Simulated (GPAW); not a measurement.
Write an ASE script for GPAW 26.7.0 that does the following.

```
Task                : single point
Functional          : PBEsol
Potentials or basis : PAW data sets generated in the run's folder for this functional
Cutoff              : 600 eV
Basis               : pw
k mesh              : 7 × 7 × 7
Occupations         : fermi-dirac, width 0.05 eV
Spin                : no spin polarisation
Maxiter             : 150
```

Crystal: Cu3Pd.

```
CELL_PARAMETERS angstrom
3.69000 0.00000 0.00000
0.00000 3.69000 0.00000
0.00000 0.00000 3.69000
ATOMIC_POSITIONS crystal
Pd 0.00000 0.00000 0.00000
Cu 0.50000 0.50000 0.00000
Cu 0.50000 0.00000 0.50000
Cu 0.00000 0.50000 0.50000
```

These files were run (other wordings do the same):

run.py

```python
from ase import Atoms
from ase.dft.bandgap import bandgap
from ase.io import write
from ase.units import Bohr, GPa
from gpaw import GPAW, PW, setup_paths
from gpaw.elf import elf_from_dft_calculation

setup_paths.insert(0, '.')

atoms = Atoms(['Pd', 'Cu', 'Cu', 'Cu'],
              cell=[[3.69, 0.0, 0.0],
                    [0.0, 3.69, 0.0],
                    [0.0, 0.0, 3.69]],
              scaled_positions=[[0.0, 0.0, 0.0],
                                [0.5, 0.5, 0.0],
                                [0.5, 0.0, 0.5],
                                [0.0, 0.5, 0.5]],
              pbc=True)

calc = GPAW(mode=PW(600),
            xc='PBEsol',
            kpts={'size': (7, 7, 7), 'gamma': True},
            occupations={'name': 'fermi-dirac', 'width': 0.05},
            nbands=45,
            convergence={'density': 1e-05, 'energy': 1e-05},
            maxiter=150,
            txt='gpaw.txt')
atoms.calc = calc
energy = atoms.get_potential_energy()
forces = atoms.get_forces()
stress = atoms.get_stress()
calc.write('gs.gpw')
write('result.traj', atoms)
print(f'Energy: {energy:.6f} eV')
print('Forces (eV/A):')
print(forces.round(4))
print('Stress (GPa):', (stress / GPa).round(3))
print('Fermi level:', round(calc.get_fermi_level(), 4), 'eV')
print(f'Gap: {bandgap(calc)[0]:.4f} eV, direct: {bandgap(calc, direct=True)[0]:.4f} eV')

# fields on the real-space grid
write('density.cube', atoms, data=calc.get_pseudo_density() * Bohr**3)
write('potential.cube', atoms, data=calc.get_electrostatic_potential())
write('elf.cube', atoms, data=elf_from_dft_calculation(calc).data)
```

Potentials or basis: PAW data sets generated in the run's folder for this functional, pw.

Launch:

```bash
$ gpaw-setup -f PBEsol Cu Pd
$ OMP_NUM_THREADS=1 python run.py
```

Results of the run:

| Property | Result |
| --- | --- |
| Pressure | -3.2 GPa |
| Band gap on the k mesh | none (metal or under the smearing width) |

Caveat: with these Cu and Au data sets, volumes or pressures lay over 1.5 % or 2 GPa off other programs in two to four cells of ten.

It took 37 s on 1 thread of Arm Neoverse V2, on a shared host, peak memory 0.18 GiB.
